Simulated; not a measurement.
TaC:

```
Ta C
1.0
     0.00000    2.22300    2.22300
     2.22300    0.00000    2.22300
     2.22300    2.22300    0.00000
Ta C
1 1
Direct
  0.00000 0.00000 0.00000
  0.50000 0.50000 0.50000
```

Base run:

* Program: an electronic-structure code
* Functional: PBE
* Potentials or basis: all-electron LAPW, relativistic spinors
* Cutoff: 331 eV (chosen from the basis error)
* Basis error allowed: 0.001 eV/atom
* k mesh: 8 × 8 × 8
* Occupations: fermi-dirac, width 0.05 eV
* Spin: spin-orbit coupling, no magnetisation

Its results: pressure 6.3 GPa.

Task: The run is repeated on the same cell with these changes: potentials or basis from all-electron LAPW, relativistic spinors to all-electron LAPW, scalar-relativistic; spin from spin-orbit coupling, no magnetisation to no spin polarisation. What comes out?

Result: Pressure 6.7 GPa.

Caveats: the k mesh is thin for a metal, which can move the energy by tens of meV per atom.

Wall-clock times with 2 atoms in the input: PBE band structure, 12 s; PBE band structure with spin-orbit coupling, 1.9 min. They ran on one thread of Arm Neoverse V1. This isn't a like-for-like benchmark. The hosts were shared, and the program was a development build.
